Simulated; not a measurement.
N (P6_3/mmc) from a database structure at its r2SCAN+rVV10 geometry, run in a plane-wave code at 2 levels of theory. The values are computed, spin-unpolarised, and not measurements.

The HSE06 input:
```yaml
crystal:
  lattice:
    - [3.5792591437, 0.0, 0.0]
    - [-1.7896295718, 3.0997293451, 0.0]
    - [0.0, 0.0, 7.6409876717]
  atoms:
    - { symbol: "N", position: [0.3333333333, 0.6666666667, 0.3215760822] }
    - { symbol: "N", position: [0.3333333333, 0.6666666667, 0.1784239178] }
    - { symbol: "N", position: [0.6666666667, 0.3333333333, 0.8215760822] }
    - { symbol: "N", position: [0.6666666667, 0.3333333333, 0.6784239178] }
kpoints:
  mp_grid: { grid: [6, 6, 2] }
  band_path:
    path:
      - [0.0, 0.0, 0.0]
      - [0.5, 0.0, 0.0]
      - [0.3333333333, 0.3333333333, 0.0]
      - [0.0, 0.0, 0.5]
      - [0.5, 0.0, 0.5]
      - [0.3333333333, 0.3333333333, 0.5]
      - [0.15625, 0.15625, 0.0]
      - [0.0, 0.5, 0.0]
    npoints: 1
hamiltonian:
  xc: hse06
scf:
  occupations: { method: fixed }
  n_extra_bands: 5
output:
  forces: true
  stress: true
  eigenvalues: true
```

Main results, then, where recorded, the levels near the gap in eV from the Fermi energy (columns number the bands from 0), one row a point of the path (Γ, M, K, A, L, H, K–Γ (0.53), M):
```
Crystal: 4 atoms, lattice volume = 84.775 Å³
Symmetry: 24 space group operations
Space group: P63/mmc (ITA 194)
```
```
Basis set: ecut = 420 eV, 1615 PW (Γ)
Bands: 15, of which v1, the nominal top of the filled ones, is band 10 counted from 1 (9 counted from 0)
k-points: 14 of 72
Exchange kernel: α = 0.2500, screened, ω = 0.2079 Å⁻¹, Wigner–Seitz truncation, v(0) = 1040.5556 eV·Å³, q-mesh 6×6×2
hybrid outer 1: dexx = +5.557e-3 eV, tail = 2.49e-5 eV
hybrid outer 2: dexx = +4.510e-7 eV, tail = 1.10e-8 eV, Δε = 2.48e-3 eV, ΔF = 1.01e-2 eV/Å
hybrid outer 3: dexx = +3.291e-10 eV, tail = 1.97e-10 eV, Δε = 5.66e-5 eV, ΔF = 1.69e-4 eV/Å
Free energy (F): -1535.321278 eV
Fermi energy:    -6.735660 eV
--- Forces (eV/Å), atoms counted from 1 ---
  atom   1  N       0.00000      0.00000    -0.80466
  atom   2  N       0.00000      0.00000      0.80466
  atom   3  N       0.00000      0.00000    -0.80466
  atom   4  N       0.00000      0.00000      0.80466
--- Stress (GPa, compression-positive) ---
        0.888146       0.000000       0.000000
        0.000000       0.888146       0.000000
        0.000000       0.000000      -2.733901
  P = ⅓ Tr σ = -0.3192 GPa (-3.192 kbar)
```
```tsv
band_7	band_8	band_9	band_10	band_11	band_12
-0.971	-0.971	-0.057	11.054	11.054	11.355
-1.129	-0.407	-0.053	9.372	10.129	10.609
-1.513	-0.175	-0.175	9.589	10.213	10.213
-0.997	-0.577	-0.577	11.202	11.202	11.202
-1.178	-0.259	-0.259	9.758	9.758	10.928
-1.573	-0.214	-0.214	10.138	10.138	10.252
-1.109	-0.609	0.002	10.159	10.391	10.881
-1.129	-0.407	-0.053	9.372	10.129	10.609
```

HSE06 gives an indirect gap of 9.37 eV, from K–Γ (0.53 of the way from K) to M; the least direct gap is 9.43 eV at M.

Question: Another run on the same cell gave
```
Basis set: ecut = 420 eV, 1615 PW (Γ)
Bands: 15, of which v1, the nominal top of the filled ones, is band 10 counted from 1 (9 counted from 0)
k-points: 14 of 72
hybrid outer 1: dexx = +9.182e-2 eV, tail = 8.91e-4 eV
hybrid outer 2: dexx = +4.129e-5 eV, tail = 2.49e-6 eV, Δε = 1.27e-2 eV, ΔF = 6.76e-2 eV/Å
hybrid outer 3: dexx = +3.054e-7 eV, tail = 1.11e-8 eV, Δε = 5.14e-4 eV, ΔF = 4.07e-3 eV/Å
Free energy (F): -1535.201631 eV
Fermi energy:    -10.059720 eV
--- Forces (eV/Å), atoms counted from 1 ---
  atom   1  N       0.00000      0.00000    -3.60781
  atom   2  N       0.00000      0.00000      3.60781
  atom   3  N       0.00000      0.00000    -3.60781
  atom   4  N       0.00000      0.00000      3.60781
--- Stress (GPa, compression-positive) ---
        0.724984       0.000000       0.000000
        0.000000       0.724984       0.000000
        0.000000       0.000000     -14.407034
  P = ⅓ Tr σ = -4.3190 GPa (-43.190 kbar)
```
```tsv
band_7	band_8	band_9	band_10	band_11	band_12
-0.310	-0.310	-0.061	16.846	16.846	17.229
-0.488	-0.413	-0.055	14.659	15.635	16.271
-0.917	-0.170	-0.170	14.927	15.731	15.731
-0.337	-0.337	-0.337	17.032	17.032	17.032
-0.542	-0.281	-0.281	15.140	15.140	16.678
-0.987	-0.237	-0.237	15.610	15.610	15.781
-0.468	-0.391	0.004	15.593	15.977	16.601
-0.488	-0.413	-0.055	14.659	15.635	16.271
```
Which level of theory gave it?

Answer: It is DDH-PBE0, judged by the exchange loop and the size of the gap (a near hybrid could fit too), on 6×6×2; the blocks that differ from the first input, but for the band path:
```yaml
crystal:
  # lattice and atoms as above
  host: atoms
hamiltonian:
  xc:
    exchange: pbe
    correlation: pbe
    exx: { coeff: inverse_dielectric }
```
DDH-PBE0 gives an indirect gap of 14.65 eV, from K–Γ (0.53 of the way from K) to M; the least direct gap is 14.71 eV at M. With the atoms held, the mean pressure is -4.3 GPa (compression positive). (The program warns that its thresholds are loose for a hybrid's stress.)

Totals of different functionals can't be compared.

The meshes of the hybrids are coarse, so their gaps aren't converged to the digits shown.

Run times: 6 timed runs behind this (inputs of 4 atoms) took 1.1 to 35 s of wall time each (median 17 s), on 2 threads of AMD EPYC 9R45 (Zen 5) or Arm Neoverse V1. Among them: PBE band structure, 1.1 s; HSE06 single point, 18 s; r2SCAN+rVV10 relaxation, 35 s. Launch command: `dft run input.yaml --threads 2 --pin off --max-ram 2211MiB --backend cpu --events-out ev --progress --plain --runs-dir out`. This isn't a like-for-like benchmark. The machines were shared with other jobs. The program was a development build.
